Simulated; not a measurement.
# GdCu5: from the start to rest

The start is GdCu5, a database structure at a slightly changed volume. Where does it settle when we relax cell and atoms at 5 GPa, and what is it like there?

Program: an electronic-structure code. Level of theory: DFT, PBE, collinear spin, plane waves, PAW. These are calculated values, not measurements.

### 1 The system as given

Symmetry: P6/mmm, No. 191, hexagonal system. The conventional cell has a = 5.074 Å, b = 5.074 Å, c = 4.172 Å, α = 90.00°, β = 90.00°, γ = 120.00°. Cu (site symmetry mmm) is surrounded by 8 Cu at 2.54 to 2.55 Å. Cu (site symmetry -6m2) has 9 Cu at 2.55 to 2.93 Å and 3 Gd at 2.93 Å as nearest neighbours. Gd (site symmetry 6/mmm) is surrounded by 18 Cu at 2.93 to 3.28 Å.

As a file:

```
Cu Gd
1.0
     5.07378    0.00000    0.00000
    -5.07378    8.78806    0.00000
     0.00000    0.00000    4.17245
Cu Gd
10 2
Direct
  0.50000 0.00000 0.50000
  0.50000 0.50000 0.50000
  0.50000 0.25000 0.50000
  0.50000 0.75000 0.50000
  0.00000 0.25000 0.50000
  0.00000 0.75000 0.50000
  0.33330 0.33335 0.00000
  0.33330 0.83335 0.00000
  0.66660 0.16665 0.00000
  0.66660 0.66665 0.00000
  0.00000 0.00000 0.00000
  0.00000 0.50000 0.00000
```

The first density is read from a saved solution for the starting cell.

### 2 The walk to rest

Input file input.yaml:

```yaml
crystal:
  lattice:
    - [5.07378421, 0.0, 0.0]
    - [-5.07378421, 8.78805755, 0.0]
    - [0.0, 0.0, 4.17245328]
  atoms:
    - { symbol: Cu, position: [0.5, 0.0, 0.5] }
    - { symbol: Cu, position: [0.5, 0.5, 0.5] }
    - { symbol: Cu, position: [0.5, 0.25, 0.5] }
    - { symbol: Cu, position: [0.5, 0.75, 0.5] }
    - { symbol: Cu, position: [0.0, 0.25, 0.5] }
    - { symbol: Cu, position: [0.0, 0.75, 0.5] }
    - { symbol: Cu, position: [0.3333, 0.33335, 0.0] }
    - { symbol: Cu, position: [0.3333, 0.83335, 0.0] }
    - { symbol: Cu, position: [0.6666, 0.16665, 0.0] }
    - { symbol: Cu, position: [0.6666, 0.66665, 0.0] }
    - { symbol: Gd, position: [0.0, 0.0, 0.0] }
    - { symbol: Gd, position: [0.0, 0.5, 0.0] }
  symmetry: { detect: false, time_reversal: true }
kpoints:
  mp_grid: { grid: [4, 2, 5], shift: [0, 0, 0] }
magnetization:
  spin_polarized: true
scf:
  occupations: { method: fermi_dirac }
  lower_state_search: "off"
hamiltonian:
  pseudopotentials: { kind: paw }
  xc: pbe
basis:
  ecutwfc: 420
  fft_grid_basis: typed
relax:
  max_steps: 40
  cell: { p_target: 5.0 }
output:
  forces: true
  stress: true
  eigenvalues: true
  bader: true
  populations: true
  elf: true
  write_potential: true
  volumetric_format: npy
  dos:
    e_range: [-12, 8]
    de: 0.05
    projected: { site_lists: { Cu: [Cu], Gd: [Gd] } }
  write_density: true
checkpoint:
  read: saved_state
```

Run with:

```bash
$ dft run input.yaml --threads 2 --pin off --max-ram 4096MiB --backend cpu --events-out ev --progress --plain --runs-dir out
```

Output, shortened:

```text
Warning: checkpoint.read: basis.xc_grid differs: saved 1, current 2 (points along each axis for each point of the dense box; where the key is left out runs that use forces, runs that use the stress, dielectric runs by a finite field, finite-displacement phonons, runs of [...]
Warning: RAYON_NUM_THREADS=2 ignored (pool sized by the plan → 2); use --threads N
Gd: projections on atomic orbitals take those of the free atom [Kr 4d10] 4f7 5s2 5p6 5d1 6s2, of charge +0.00 (hamiltonian.pseudopotentials.projection_atoms); the dataset's partial waves leave at most 2.5e-4 of an orbital's norm unspanned inside its sphere
the start keeps a symmetry that the run doesn't impose, so 12 atoms are moved at random by 1.00e-2 Å, to let the relaxation leave a saddle point. relax.escape_saddle: false keeps them in place
[...]
Pseudopotentials: kind: paw
Pseudopotential: Cu, paw, valence charge 19, recommended cutoff 420 eV (normal), Cu.paw
Pseudopotential: Gd, paw, valence charge 18, recommended cutoff 420 eV (normal), Gd.paw
Functional definition: PBE
[...]
Crystal: 12 atoms, lattice volume = 186.044 Å³
Basis set: ecut = 420 eV, 3641 PW (Γ), exchange–correlation on 72×144×60 points (8 copies of the dense FFT grid, shifted against one another)
Bands: 136, of which v1, the nominal top of the filled ones, is band 113 counted from 1 (112 counted from 0)
Symmetry: 1 space group operations
k-points: 22 of 40 (time reversal used)
[...]
SCF iter   1: F=—  HF=-84918.311431 eV  |F-HF|=—  |Δ(HF+E_count)|=         —  Δρ=3.56e-3 (↑2.92e-3 ↓3.56e-3)  dr2=1.02e-2  dr2_m=5.22e-3  M=14.737 μB ∫|m|=14.749 μB  β_m=0.30  ethr=4.54e-6  ⟨swp⟩=2.2  Hψ=31027  notcnv=0
[...]
spin=Collinear: Kerker preconditioning applied to the charge; magnetization (m = ρ↑ − ρ↓) channel mixes plain (no charge-response kernel on spin).
[...]
spin=Collinear: Kerker preconditioning applied to the charge; magnetization (m = ρ↑ − ρ↓) channel mixes plain (no charge-response kernel on spin).
[...]
relax step   1: F+E_penalty+E_count = -84918.36254620 eV  Δ(F+E_penalty+E_count) = +0.000e0 eV  max|allowed force component| = 1.340e-1 eV/Å  Δτ_max = 0.0000 Å  P = -1.753 GPa  Ω = 186.044 Å³  (12 SCF iters, dr2 threshold 1.00e-7 eV, accepted)
Crystal: 12 atoms, lattice volume = 176.659 Å³
[...]
SCF iter   1: F=—  HF=-84918.346199 eV  |F-HF|=—  |Δ(HF+E_count)|=         —  Δρ=2.13e-2 (↑2.12e-2 ↓2.13e-2)  dr2=1.26e0  dr2_m=3.92e-1  M=14.783 μB ∫|m|=14.791 μB  β_m=0.30  ethr=5.55e-4  ⟨swp⟩=1.6  Hψ=24355  notcnv=0
[...]
```

### 3 More of the same log

The log, continued, shortened:

```text
spin=Collinear: Kerker preconditioning applied to the charge; magnetization (m = ρ↑ − ρ↓) channel mixes plain (no charge-response kernel on spin).
SCF iter   2: F=—  HF=-84918.275902 eV  |F-HF|=—  |Δ(HF+E_count)|=   7.03e-2  Δρ=1.39e-2 (↑1.15e-2 ↓1.39e-2)  dr2=4.38e-2  dr2_m=2.46e-1  M=14.909 μB ∫|m|=14.918 μB  β_m=0.33  ethr=5.55e-4  ⟨swp⟩=2.0  Hψ=9760  notcnv=0  defer=2
[...]
relax step   2: F+E_penalty+E_count = -84918.31651703 eV  Δ(F+E_penalty+E_count) = +4.603e-2 eV  max|allowed force component| = 8.169e-2 eV/Å  Δτ_max = 0.0199 Å  P = +3.845 GPa  Ω = 176.659 Å³  energy of the carried Pulay correction = +4.670e-3 eV  (13 SCF iters, dr2 threshold 1.20e-6 eV, accepted)
[...]
relax step   4: F+E_penalty+E_count = -84918.28803857 eV  Δ(F+E_penalty+E_count) = -2.540e-3 eV  max|allowed force component| = 1.018e-3 eV/Å  Δτ_max = 0.0011 Å  P = +4.997 GPa  Ω = 175.166 Å³  energy of the carried Pulay correction = +5.435e-3 eV  (7 SCF iters, dr2 threshold 6.89e-7 eV, accepted)
[...]
relax step   5: F+E_penalty+E_count = -84918.28131078 eV  Δ(F+E_penalty+E_count) = +6.728e-3 eV  max|allowed force component| = 1.002e-3 eV/Å  Δτ_max = 0.0000 Å  P = +5.029 GPa  Ω = 175.166 Å³  stress off target by 3.68e-2 GPa  SCF on the basis re-selected at this cell (its energy is not [...]
WARN: the relaxation ended near the 8 symmetry operations of its rattled start. A stable structure does so, and so can a saddle point along a move or strain that wasn't checked. `relax.random_displacement` or `relax.escape_saddle: true` tries the moves, and a distorted `crystal.lattice` a strain
SCF converged after 12 iterations
Magnetization: 15.0236 μB (120.5118 up, 105.4882 down)
Absolute magnetization: 15.0326 μB (∫|ρ↑−ρ↓|, with the PAW one-centre terms)
Spin contamination: 0.1968 ħ² per cell (⟨S²⟩ above its minimum at these occupations)
[...]
Free energy (F): -84918.281311 eV
[...]
E sigma→0 (E₀):  -84918.133002 eV
Entropy (-TS):   -0.296617 eV (-24.718 meV/atom)
Fermi energy:    16.093983 eV
[...]
```

### 4 The output, continued

The log, continued:

```text
  E_local      = -48933.470708  (includes V_loc(G=0)·N_el)
  E_nonlocal   = 4448.908952
  E_hartree    = 21669.163537
  E_xc         = -1367.873772
  E_vxc        = -1669.174159  (∫ρ·V_xc dr)
  E_paw        = -29504.309619  (= ΣΔE_a)
  E_vpaw       = -4683.280058  (= ΣTr[D̂ρ^β])
  E_aug_tail   = 0.002939  (compensation charges beyond the density's cutoff)
  E_ewald      = -35040.865909
  E_smearing   = -0.296617  (= −TS)
  E_closure    = 0.000000  (closes the sum)
  Σ components = -84918.281311   (vs F -84918.281311, Δ=0.00e0)
--- Forces (eV/Å), atoms counted from 1 ---
  atom   1  Cu     0.00013909    -0.00043654    -0.00045448
  atom   2  Cu     0.00057505     0.00030001     0.00017896
  atom   3  Cu     0.00000902     0.00048834     0.00015829
  atom   4  Cu    -0.00006072     0.00021088     0.00037354
  atom   5  Cu     0.00036385     0.00016155     0.00019877
  atom   6  Cu     0.00014318     0.00014077    -0.00014829
  atom   7  Cu    -0.00080031    -0.00049507    -0.00018580
  atom   8  Cu    -0.00015086     0.00017370    -0.00004807
  atom   9  Cu    -0.00068554     0.00013701     0.00008613
  atom  10  Cu     0.00051915    -0.00071108    -0.00007157
  atom  11  Gd    -0.00010778     0.00100223     0.00003125
  atom  12  Gd     0.00005611    -0.00097144    -0.00011860
  max |Σ_I F_I| component: 3.69e-7 eV/Å
--- Stress (GPa, compression-positive) ---
        5.036160       0.000394      -0.000010
        0.000394       5.036535       0.000013
       -0.000010       0.000013       5.013741
  P = ⅓ Tr σ = 5.0288 GPa (50.288 kbar)
--- Band table (eV; the first three rows and the last of 44) ---
  k-point 0 ↑: bands = ["-96.7981", "-96.7974", "-96.7967", "-96.7960", "-96.7282", "-96.7255", "-96.7227", "-96.7200", "-96.7199", "-96.7198", "-54.1953", "-54.1854", "-54.1744", "-54.1661", "-54.1651", "-54.1643", "-54.1643", "-54.1616", "-54.1615", "-54.1615", "-54.1615", "-54.1594", "-54.1507", "-54.1255", "-54.1093", "-54.1093", "-54.0935", "-54.0916", "-54.0887", "-54.0852", "-54.0747", "-54.0746", "-54.0746", "-54.0665", "-54.0655", "-54.0581", "-54.0555", "-54.0523", "-54.0523", "-54.0519", "-28.8590", "-28.8583", "-6.3496", "-6.3222", "-6.3173", "-6.3172", "-6.2737", "-6.2735", "7.4768", "9.2047", "9.7856", "11.0310", "11.4691", "11.5056", "11.5536", "11.6006", "11.6074", "11.6074", "11.6104", "11.6190", "11.6190", "11.6209", "11.6234", "11.6286", "11.6320", "11.7014", "11.7399", "11.7400", "11.8398", "11.8421", "11.8566", "11.9084", "11.9085", "11.9945", "12.0297", "12.0951", "12.1550", "12.1551", "12.1617", "12.2445", "12.3352", "12.3534", "12.4301", "12.4489", "12.6382", "12.6416", "12.7789", "12.7789", "12.9141", "13.0123", "13.0124", "13.0738", "13.0995", "13.2845", "13.3245", "13.3764", "13.3765", "13.4097", "13.5237", "13.5324", "13.5655", "13.5750", "13.6336", "13.6369", "13.6369", "13.6370", "13.7051", "13.7051", "13.7232", "13.7316", "13.7349", "14.3865", "14.3865", "14.3895", "14.4106", "15.0647", "15.7583", "15.9829", "15.9829", "16.0981", "16.5893", "16.8070", "16.8885", "17.5454", "17.6759", "17.6759", "18.0077", "19.0517", "19.3721", "19.3721", "20.6499", "20.6858", "21.6191", "22.0649", "22.6586", "22.9946"]
  k-point 1 ↑: bands = ["-96.7978", "-96.7971", "-96.7966", "-96.7960", "-96.7285", "-96.7257", "-96.7228", "-96.7200", "-96.7199", "-96.7198", "-54.1861", "-54.1855", "-54.1832", "-54.1831", "-54.1693", "-54.1686", "-54.1686", "-54.1624", "-54.1596", "-54.1596", "-54.1592", "-54.1580", "-54.1268", "-54.1215", "-54.1105", "-54.1105", "-54.0926", "-54.0925", "-54.0889", "-54.0859", "-54.0703", "-54.0703", "-54.0702", "-54.0665", "-54.0655", "-54.0619", "-54.0612", "-54.0562", "-54.0530", "-54.0530", "-28.8574", "-28.8568", "-6.3428", "-6.3209", "-6.3186", "-6.3173", "-6.3132", "-6.3132", "7.8937", "9.4760", "10.0854", "11.0379", "11.4248", "11.4522", "11.4522", "11.4919", "11.5033", "11.5454", "11.6044", "11.6093", "11.6118", "11.6135", "11.6159", "11.6159", "11.6379", "11.6983", "11.7218", "11.8588", "11.8588", "11.8643", "11.8807", "11.9345", "11.9829", "12.0040", "12.0270", "12.0270", "12.2304", "12.2453", "12.2453", "12.3400", "12.4623", "12.4691", "12.4873", "12.5084", "12.6669", "12.8686", "12.8686", "12.8754", "12.8755", "12.9427", "12.9568", "12.9624", "13.1024", "13.1462", "13.1966", "13.2687", "13.3036", "13.5057", "13.5883", "13.5884", "13.6325", "13.6331", "13.6653", "13.6653", "13.6724", "13.6844", "13.7203", "13.7573", "13.7887", "13.7887", "14.0284", "14.0991", "14.0992", "14.2110", "14.4106", "14.6395", "15.5875", "15.7878", "15.8132", "15.8133", "16.0021", "16.1284", "16.8503", "16.8503", "17.1396", "18.0244", "18.2372", "18.5185", "18.7419", "20.6455", "20.6455", "21.0480", "21.9524", "22.1179", "22.1180", "22.7049"]
  k-point 2 ↑: bands = ["-96.7972", "-96.7968", "-96.7964", "-96.7960", "-96.7291", "-96.7260", "-96.7230", "-96.7200", "-96.7199", "-96.7198", "-54.2031", "-54.1876", "-54.1757", "-54.1754", "-54.1749", "-54.1749", "-54.1687", "-54.1673", "-54.1609", "-54.1563", "-54.1563", "-54.1556", "-54.1128", "-54.1128", "-54.1122", "-54.1092", "-54.0890", "-54.0883", "-54.0880", "-54.0873", "-54.0803", "-54.0723", "-54.0683", "-54.0665", "-54.0641", "-54.0640", "-54.0639", "-54.0572", "-54.0541", "-54.0541", "-28.8549", "-28.8543", "-6.3961", "-6.3903", "-6.3318", "-6.3094", "-6.3066", "-6.3065", "9.0374", "10.1405", "10.5280", "10.7925", "11.1144", "11.3188", "11.3188", "11.4337", "11.4836", "11.5066", "11.5960", "11.6004", "11.6139", "11.6314", "11.6314", "11.6350", "11.6427", "11.6512", "11.6933", "11.6974", "11.8082", "11.8288", "11.9042", "11.9042", "11.9478", "12.1322", "12.1730", "12.2605", "12.2813", "12.2813", "12.4680", "12.4681", "12.5068", "12.5820", "12.6105", "12.6489", "12.7016", "12.7315", "12.8013", "12.8013", "12.8640", "12.8640", "12.8664", "12.9414", "12.9593", "12.9735", "13.1077", "13.1762", "13.3241", "13.4658", "13.4659", "13.6026", "13.6050", "13.6252", "13.6846", "13.6990", "13.7236", "13.7236", "13.7664", "13.8910", "13.9047", "13.9047", "13.9080", "14.1026", "14.2094", "14.2094", "14.3351", "14.4108", "14.7649", "15.3203", "15.3320", "15.3320", "15.8729", "16.1129", "16.1130", "16.4381", "16.9124", "17.5988", "18.6461", "18.6607", "19.7563", "20.5464", "20.7350", "20.9285", "21.0425", "21.0425", "22.5102", "22.5103"]
  k-point 21 ↓: bands = ["-96.7723", "-96.7723", "-96.7719", "-96.7719", "-96.6766", "-96.6766", "-96.6736", "-96.6735", "-96.6705", "-96.6704", "-54.1546", "-54.1546", "-54.1514", "-54.1514", "-54.1463", "-54.1463", "-54.1442", "-54.1442", "-54.1377", "-54.1377", "-54.1333", "-54.1333", "-54.0608", "-54.0608", "-54.0604", "-54.0604", "-54.0423", "-54.0423", "-54.0421", "-54.0421", "-54.0280", "-54.0280", "-54.0220", "-54.0220", "-54.0210", "-54.0210", "-54.0168", "-54.0168", "-54.0124", "-54.0124", "-25.7567", "-25.7567", "-4.1433", "-4.1433", "-4.0760", "-4.0760", "-4.0587", "-4.0587", "10.2293", "10.2295", "10.9585", "10.9586", "11.5406", "11.5406", "11.5970", "11.5970", "11.7862", "11.7862", "11.9867", "11.9868", "12.2578", "12.2578", "12.2743", "12.2744", "12.4023", "12.4024", "12.5088", "12.5088", "12.6972", "12.6973", "12.7307", "12.7308", "12.8221", "12.8221", "12.8781", "12.8781", "12.9961", "12.9961", "13.0552", "13.0552", "13.1639", "13.1639", "13.3365", "13.3365", "13.4150", "13.4150", "13.5254", "13.5254", "13.6417", "13.6418", "13.7338", "13.7339", "13.8144", "13.8144", "13.8637", "13.8637", "13.9925", "13.9925", "14.1308", "14.1309", "14.2052", "14.2052", "14.7323", "14.7324", "15.7203", "15.7204", "15.7213", "15.7214", "16.6778", "16.6778", "16.8269", "16.8269", "16.8414", "16.8414", "16.8566", "16.8566", "16.9005", "16.9006", "16.9074", "16.9074", "16.9286", "16.9286", "17.3203", "17.3204", "18.5522", "18.5523", "19.2498", "19.2500", "20.3429", "20.3431", "20.7335", "20.7335", "21.9299", "21.9299", "23.4741", "23.4742"]
--- Relaxed structure (4 steps of the walk, 4 accepted, 1 SCFs on fresh bases) ---
  F+E_penalty+E_count = -84918.28131078 eV   max|allowed force component| = 1.002e-3 eV/Å   (the final SCF, on the basis selected at the relaxed cell)
  cell:  # Å, volume = 175.1664 Å³
    - [5.001681722375192, -1.958804770453087e-5, 6.09068198560012e-7]
    - [-5.001715649890316, 8.663148313179242, -1.9742201712553987e-6]
    - [5.008704544069314e-7, -6.481560679096073e-7, 4.042593323172325]
  atoms:
    - { symbol: Cu, position: [0.500159979134709, 0.00029132953005366085, 0.5003370494235386] }
    - { symbol: Cu, position: [0.500122553711895, 0.5002846554426833, 0.5003131463050816] }
    - { symbol: Cu, position: [0.5001550555552072, 0.25027946338065177, 0.5003128953323608] }
    - { symbol: Cu, position: [0.5001384848715504, 0.7502844885597593, 0.5003087971484481] }
    - { symbol: Cu, position: [0.00016165503947641462, 0.2502854612630299, 0.5003115955714467] }
    - { symbol: Cu, position: [0.00014174953436639945, 0.7502866335061499, 0.5003270893115789] }
    - { symbol: Cu, position: [0.3335307089838383, 0.3336304514577134, 0.00031690243842083515] }
    - { symbol: Cu, position: [0.3335018507660993, 0.8336217854691986, 0.00032491019235661493] }
    - { symbol: Cu, position: [0.6668660127344234, 0.16695568397157312, 0.00031779764647611914] }
    - { symbol: Cu, position: [0.6668091799558928, 0.6669684843501539, 0.0003178837433009711] }
    - { symbol: Gd, position: [0.00017323856543859827, 0.0002790936831397597, 0.00032332949884524665] }
    - { symbol: Gd, position: [0.00017046456179436344, 0.5003056689334493, 0.00032919437454999523] }
--- Löwdin populations: 12 sites ---
  site symbol       q [e]    m [muB]
     0     Cu     18.7606     0.0413
     1     Cu     18.7606     0.0413
     2     Cu     18.7606     0.0413
     3     Cu     18.7606     0.0413
     4     Cu     18.7606     0.0413
     5     Cu     18.7606     0.0413
     6     Cu     18.7620     0.0210
     7     Cu     18.7619     0.0211
     8     Cu     18.7620     0.0210
     9     Cu     18.7619     0.0211
    10     Gd     18.3842     7.2973
    11     Gd     18.3842     7.2973
  spilling = 0.007169 (of n_electrons = 226.000000)
--- Bader charges: 12 sites ---
  site symbol  charge [e]  shift [e]    m [muB]
     0     Cu     -0.2668     0.0000     0.0881
     1     Cu     -0.2668     0.0000     0.0881
     2     Cu     -0.2668     0.0000     0.0881
     3     Cu     -0.2667     0.0000     0.0881
     4     Cu     -0.2668     0.0000     0.0881
     5     Cu     -0.2668     0.0000     0.0881
     6     Cu     -0.3257     0.0000     0.0678
     7     Cu     -0.3257     0.0000     0.0678
     8     Cu     -0.3257     0.0000     0.0678
     9     Cu     -0.3257     0.0000     0.0678
    10     Gd      1.4517     0.0000     7.1120
    11     Gd      1.4517     0.0000     7.1120
  estimated error of the sums over rays = 6.6e-4 e
```

Wall time 13 min (2 threads of Arm Neoverse V2, shared host); peak memory 1.1 GiB.

Step by step:

| step | energy from step 1 (eV/cell) | largest force component (eV/Å) | pressure (GPa) | volume (Å³) |
| --- | --- | --- | --- | --- |
| 1 | 0.0000 | 0.1340 | -1.75 | 186.04 |
| 2 | 0.0460 | 0.0817 | 3.85 | 176.66 |
| 3 | 0.0770 | 0.0036 | 4.95 | 175.16 |
| 4 | 0.0745 | 0.0010 | 5.00 | 175.17 |
| 5 | 0.0812 | 0.0010 | 5.03 | 175.17 |

Step 1 is the start, which the program shook by about 0.01 Å to leave a possible saddle point. Step 5 repeats the geometry before on a plane-wave basis chosen anew for that cell, so the energy can jump there without any move; the table keeps such jumps.

| input's cell | before | after | change |
| --- | --- | --- | --- |
| a (Å) | 5.074 | 5.002 | -1.4 % |
| b (Å) | 10.148 | 10.003 | -1.4 % |
| c (Å) | 4.172 | 4.043 | -3.1 % |
| volume (Å³/atom) | 15.50 | 14.60 | -5.8 % |

With a target pressure of 5 GPa the walk minimises the enthalpy, not the energy.

[end of part 1 of 2]
